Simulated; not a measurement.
# LiPb (Pm-3m): a series of runs

The runs below take LiPb through single point, equation of state, with RPBE.

Everything below comes from runs of the program. Logs are shortened: lines on timing, memory, paths and dates and some standing lists are left out, and cuts for length are marked.

### Step 1. The structure

The structure is cubic, space group Pm-3m (No. 221). The conventional cell has a = 3.522 Å, b = 3.522 Å, c = 3.522 Å, α = 90.00°, β = 90.00°, γ = 90.00°. Pb (site symmetry m-3m) is surrounded by 8 Li at 3.05 Å. Around Li (site symmetry m-3m) lie 8 Pb at 3.05 Å.

### Step 2. Single point, RPBE, 20.53 Å³/atom (volume scaled by 0.94)

input.yaml

```yaml
crystal:
  lattice:
    - [3.4501022749, 0.0, 0.0]
    - [0.0, 3.4501022749, 0.0]
    - [0.0, 0.0, 3.4501022749]
  atoms:
    - { symbol: Pb, position: [0.0, 0.0, 0.0] }
    - { symbol: Li, position: [0.5, 0.5, 0.5] }
hamiltonian:
  xc: rpbe
  pseudopotentials: { kind: paw }
kpoints:
  mp_grid: { grid: [8, 8, 8] }
scf:
  occupations: { method: fermi_dirac, width: 0.02 }
output:
  forces: true
  stress: true
  eigenvalues: true
  write_density: true
  write_potential: true
  elf: true
  volumetric_format: npy
```

Potentials or basis: built-in PAW.

Run with:

```
$ dft run input.yaml --threads 2 --pin off --max-ram 5632MiB --backend cpu --events-out ev --progress --plain --runs-dir out
```

Standard output:

```text
Warning: RAYON_NUM_THREADS=2 ignored (pool sized by the plan → 2); use --threads N
Engine: dft, aarch64-unknown-linux-gnu
Pseudopotentials: kind: paw
Pseudopotential: Pb, paw, valence charge 14, recommended cutoff 420 eV (normal), Pb.paw
Pseudopotential: Li, paw, valence charge 3, recommended cutoff 420 eV (normal), Li.paw
Functional definition: RPBE
  parameter kappa = 0.804
  parameter beta = 0.06672455060314922
  exchange = rpbe_x(kappa = kappa, mu = beta*pi^2/3)
  correlation = pbe_c(beta = beta)
Crystal: 2 atoms, lattice volume = 41.067 Å³
Basis set: ecut = 420 eV, 799 PW (Γ), exchange–correlation on 48×48×48 points (8 copies of the dense FFT grid, shifted against one another)
Bands: 13, of which v1, the nominal top of the filled ones, is band 9 counted from 1 (8 counted from 0)
Symmetry: 48 space group operations
Space group: Pm-3m (ITA 221), of the structure as read, at distance tolerance 3.5e-5 Å
k-points: 35 of 512
Non-local potential: Pb, projectors of the file, l = 0: 2, l = 1: 2, l = 2: 2, l = 3: 2
Non-local potential: Li, projectors of the file, l = 0: 3, l = 1: 2, l = 2: 1
PAW form: soft (Blöchl's): semilocal exchange-correlation on the pseudo side does not see the compensation charge
PAW frozen core: Pb, regenerated for the run's functional, and the local potential with it (the file was generated under x = pbe(κ = 0.804, μ = 0.2195149727645171), c = pbe(β = 0.06672455060314922))
PAW one-centre angular grid: Pb, 590 points (default); XC on 64 Gauss nodes
PAW one-centre angular grid: Li, 110 points (default); XC on 64 Gauss nodes
Initial density: superposition of atomic densities (neutral atoms: chi_scale 0, normalization atom), corrected by the library's trained network
Initial wavefunctions: pseudopotential atomic-orbital guess
Functional: x = rpbe, c = pbe(β = 0.06672455060314922)
SCF iter   1: F=—  HF=-12127.493570 eV  |F-HF|=—  |Δ(HF+E_count)|=         —  Δρ=2.09e-3  dr2=1.22e-3  ethr=1.77e-3  ⟨swp⟩=6.4  Hψ=2678  notcnv=0
preconditioner: auto → none  [insulator: Δε(μ)=0.136 eV  Ē_g=18.175 eV  σ=0.020 eV  W_gap=0.55  n_scr=6 (ndim 8)  ℏωp=22.4 eV  f_vac=0.000  D(μ)=2.71/eV (n_scr^D=26)  ε∞_Penn≈2.5]
SCF iter   2: F=—  HF=-12127.492363 eV  |F-HF|=—  |Δ(HF+E_count)|=   1.21e-3  Δρ=6.96e-4  dr2=1.49e-4  ethr=7.17e-6  ⟨swp⟩=2.0  Hψ=1172  notcnv=0  defer=17
SCF iter   3: F=—  HF=-12127.492304 eV  |F-HF|=—  |Δ(HF+E_count)|=   5.92e-5  Δρ=3.37e-4  dr2=2.06e-5  ethr=8.74e-7  ⟨swp⟩=2.0  Hψ=711  notcnv=0  defer=17
SCF iter   4: F=—  HF=-12127.492267 eV  |F-HF|=—  |Δ(HF+E_count)|=   3.70e-5  Δρ=5.55e-5  dr2=1.28e-6  ethr=1.21e-7  ⟨swp⟩=2.1  Hψ=691  notcnv=0  defer=17
iter 5 did not close the SCF: its close was put off for the readings that it lacked (scf_convergence_deferred on its scf_iter line)
SCF iter   5: F=-12127.492266 eV  HF=-12127.492266 eV  |F-HF|=8.87e-9  |Δ(HF+E_count)|=   2.67e-7  Δρ=6.36e-6  dr2=1.29e-8  ethr=7.50e-9  ⟨swp⟩=2.0  Hψ=698  notcnv=0  defer=17
SCF iter   6: F=-12127.492266 eV  HF=-12127.492266 eV  |F-HF|=5.84e-10  |Δ(HF+E_count)|=   1.18e-8  Δρ=1.09e-6  dr2=7.84e-10  ethr=7.60e-11  ⟨swp⟩=6.5  Hψ=2565  notcnv=0
SCF 1 converged in 6 iterations: F = -12127.492266 eV  dr2 = 7.84e-10
SCF converged after 6 iterations
Free energy (F): -12127.492266 eV
Harris-Foulkes:  -12127.492266 eV  (|F-HF|=5.84e-10)
Internal energy: -12127.489204 eV  (E = F + TS)
E sigma→0 (E₀):  -12127.490735 eV
Entropy (-TS):   -0.003063 eV (-1.531 meV/atom)
Fermi energy:    9.225732 eV
--- Per-component energies (eV) ---
  E_band       = -127.243715
  E_kinetic    = 313.389235
  E_local      = -1193.064583  (includes V_loc(G=0)·N_el)
  E_nonlocal   = 316.112169
  E_hartree    = 466.855724
  E_xc         = -232.187251
  E_vxc        = -146.657927  (∫ρ·V_xc dr)
  E_paw        = -10444.293389  (= ΣΔE_a)
  E_vpaw       = -350.735191  (= ΣTr[D̂ρ^β])
  E_aug_tail   = 0.000060  (compensation charges beyond the density's cutoff)
  E_ewald      = -1354.379244
  E_core_change = 0.078076  (= ΣΔE_core)
  E_smearing   = -0.003063  (= −TS)
  E_closure    = -0.000000  (closes the sum)
  Σ components = -12127.492266   (vs F -12127.492266, Δ=0.00e0)
--- Forces (eV/Å), atoms counted from 1 ---
  atom   1  Pb    -0.00000000     0.00000000     0.00000000
  atom   2  Li     0.00000000    -0.00000000     0.00000000
  max |Σ_I F_I| component: 9.20e-30 eV/Å
--- Stress (GPa, compression-positive) ---
        5.740716      -0.000000       0.000000
       -0.000000       5.740716       0.000000
        0.000000       0.000000       5.740716
  P = ⅓ Tr σ = 5.7407 GPa (57.407 kbar)
--- Band table (eV; the first three rows and the last of 35) ---
  k-point 0: bands = ["-37.6010", "-7.7610", "-7.7610", "-7.4530", "-7.4530", "-7.4530", "-1.6085", "11.6644", "11.6644", "11.6644", "15.4282", "15.8984", "15.8984"]
  k-point 1: bands = ["-37.6008", "-7.7582", "-7.7217", "-7.4675", "-7.4675", "-7.4517", "-1.4401", "10.0761", "11.8972", "11.8972", "15.5550", "16.0286", "17.6510"]
  k-point 2: bands = ["-37.6002", "-7.7515", "-7.6280", "-7.5021", "-7.5021", "-7.4487", "-0.9559", "7.7218", "12.5664", "12.5664", "15.6118", "16.4169", "19.8374"]
  k-point 34: bands = ["-37.5963", "-7.6680", "-7.6680", "-7.6680", "-7.2980", "-7.2980", "3.8522", "8.6146", "8.6146", "8.6146", "11.7868", "11.7868", "11.7868"]
```

Run time: 1 s. Hardware: 2 threads of Arm Neoverse V1, shared host; peak memory 0.3 GiB.

Results:

```yaml
Free_energy: -12127.4923 eV
Pressure: 5.7 GPa
Band_gap_on_the_k_mesh: none (metal or under the smearing width)
```

Caveat: the PAW data sets come from PBE, with cores solved anew for the run's functional, which leaves a small shift of forces and pressure.

### Step 3. Single point, RPBE, 20.97 Å³/atom (volume scaled by 0.96)

input.yaml

```yaml
crystal:
  lattice:
    - [3.4743995703, 0.0, 0.0]
    - [0.0, 3.4743995703, 0.0]
    - [0.0, 0.0, 3.4743995703]
  atoms:
    - { symbol: Pb, position: [0.0, 0.0, 0.0] }
    - { symbol: Li, position: [0.5, 0.5, 0.5] }
hamiltonian:
  xc: rpbe
  pseudopotentials: { kind: paw }
kpoints:
  mp_grid: { grid: [8, 8, 8] }
scf:
  occupations: { method: fermi_dirac, width: 0.02 }
output:
  forces: true
  stress: true
  eigenvalues: true
```

Potentials or basis: built-in PAW.

Run with:

```
$ dft run input.yaml --threads 2 --pin off --max-ram 5632MiB --backend cpu --events-out ev --progress --plain --runs-dir out
```

Wall time 0.8 s (2 threads of Arm Neoverse V1, shared host); peak memory 0.29 GiB.

The run converged. Its results:

* Free energy: -12127.5208 eV
* Pressure: 4.7 GPa
* Band gap on the k mesh: none (metal or under the smearing width)

Caveat: the PAW data sets come from PBE, with cores solved anew for the run's functional, which leaves a small shift of forces and pressure.

### Step 4. Single point, RPBE, 21.41 Å³/atom (volume scaled by 0.98)

input.yaml, as its differences from that of step 3:

```diff
@@ -2,5 +2,5 @@
   lattice:
-    - [3.4743995703, 0.0, 0.0]
-    - [0.0, 3.4743995703, 0.0]
-    - [0.0, 0.0, 3.4743995703]
+    - [3.4983617039, 0.0, 0.0]
+    - [0.0, 3.4983617039, 0.0]
+    - [0.0, 0.0, 3.4983617039]
   atoms:
```

Run with:

```
$ dft run input.yaml --threads 2 --pin off --max-ram 5632MiB --backend cpu --events-out ev --progress --plain --runs-dir out
```

It took 0.81 s on 2 threads of Arm Neoverse V1, shared host; peak memory 0.29 GiB.

Results (log left out):

* Free energy: -12127.5440 eV
* Pressure: 3.8 GPa
* Band gap on the k mesh: none (metal or under the smearing width)

Caveat: the PAW data sets come from PBE, with cores solved anew for the run's functional, which leaves a small shift of forces and pressure.

### Step 5. Single point, RPBE, 21.84 Å³/atom

input.yaml, as its differences from that of step 4:

```diff
@@ -2,5 +2,5 @@
   lattice:
-    - [3.4983617039, 0.0, 0.0]
-    - [0.0, 3.4983617039, 0.0]
-    - [0.0, 0.0, 3.4983617039]
+    - [3.522, 0.0, 0.0]
+    - [0.0, 3.522, 0.0]
+    - [0.0, 0.0, 3.522]
   atoms:
```

Run with:

```
$ dft run input.yaml --threads 2 --pin off --max-ram 5632MiB --backend cpu --events-out ev --progress --plain --runs-dir out
```

It took 0.81 s on 2 threads of Arm Neoverse V1, shared host; peak memory 0.29 GiB.

The run converged. Its results:

```
Free energy            : -12127.5623 eV
Pressure               : 2.9 GPa
Band gap on the k mesh : none (metal or under the smearing width)
```

Caveat: the PAW data sets come from PBE, with cores solved anew for the run's functional, which leaves a small shift of forces and pressure.

### Step 6. Single point, RPBE, 22.28 Å³/atom (volume scaled by 1.02)

input.yaml, as its differences from that of step 5:

```diff
@@ -2,5 +2,5 @@
   lattice:
-    - [3.522, 0.0, 0.0]
-    - [0.0, 3.522, 0.0]
-    - [0.0, 0.0, 3.522]
+    - [3.5453251831, 0.0, 0.0]
+    - [0.0, 3.5453251831, 0.0]
+    - [0.0, 0.0, 3.5453251831]
   atoms:
```

Potentials or basis: built-in PAW.

Run with:

```
$ dft run input.yaml --threads 2 --pin off --max-ram 5632MiB --backend cpu --events-out ev --progress --plain --runs-dir out
```

It took 0.82 s on 2 threads of Arm Neoverse V1, shared host; peak memory 0.29 GiB.

Results (log left out):

* Free energy: -12127.5761 eV
* Pressure: 2.2 GPa
* Band gap on the k mesh: none (metal or under the smearing width)

Caveat: the PAW data sets come from PBE, with cores solved anew for the run's functional, which leaves a small shift of forces and pressure.

### Step 7. Single point, RPBE, 22.72 Å³/atom (volume scaled by 1.04)

input.yaml, as its differences from that of step 6:

```diff
@@ -2,5 +2,5 @@
   lattice:
-    - [3.5453251831, 0.0, 0.0]
-    - [0.0, 3.5453251831, 0.0]
-    - [0.0, 0.0, 3.5453251831]
+    - [3.5683474203, 0.0, 0.0]
+    - [0.0, 3.5683474203, 0.0]
+    - [0.0, 0.0, 3.5683474203]
   atoms:
```

Run with:

```
$ dft run input.yaml --threads 2 --pin off --max-ram 5632MiB --backend cpu --events-out ev --progress --plain --runs-dir out
```

It took 0.81 s on 2 threads of Arm Neoverse V1, shared host; peak memory 0.29 GiB.

The run converged. Its results:

- Free energy: -12127.5860 eV
- Pressure: 1.5 GPa
- Band gap on the k mesh: none (metal or under the smearing width)

Caveat: the PAW data sets come from PBE, with cores solved anew for the run's functional, which leaves a small shift of forces and pressure.

### Step 8. Single point, RPBE, 23.15 Å³/atom (volume scaled by 1.06)

input.yaml, as its differences from that of step 7:

```diff
@@ -2,5 +2,5 @@
   lattice:
-    - [3.5683474203, 0.0, 0.0]
-    - [0.0, 3.5683474203, 0.0]
-    - [0.0, 0.0, 3.5683474203]
+    - [3.5910763606, 0.0, 0.0]
+    - [0.0, 3.5910763606, 0.0]
+    - [0.0, 0.0, 3.5910763606]
   atoms:
@@ -19 +19,5 @@
   eigenvalues: true
+  write_density: true
+  write_potential: true
+  elf: true
+  volumetric_format: npy
```

Run with:

```
$ dft run input.yaml --threads 2 --pin off --max-ram 5632MiB --backend cpu --events-out ev --progress --plain --runs-dir out
```

Wall time 1.2 s (2 threads of Arm Neoverse V1, shared host); peak memory 0.3 GiB.

Results (log left out):

```
Free energy            : -12127.5922 eV
Pressure               : 0.8 GPa
Band gap on the k mesh : none (metal or under the smearing width)
```

Caveat: the PAW data sets come from PBE, with cores solved anew for the run's functional, which leaves a small shift of forces and pressure.

### Step 9. Equation of state, RPBE

Potentials or basis: built-in PAW.

No new run: the results of the series are fitted here.

Results:

* Equilibrium volume: 23.78 Å³/atom (rough: see the caveat)
* Bulk modulus: 29 GPa (rough)

Energy against volume, from the lowest point:
```csv
volume (Å³/atom),energy (meV/atom)
20.534,49.97
20.971,35.70
21.407,24.10
21.844,14.96
22.281,8.02
22.718,3.10
23.155,0.00
```

Caveat: the potentials were made for another functional, which shifts forces and pressure; the minimum lies near or beyond the end of the volumes run.
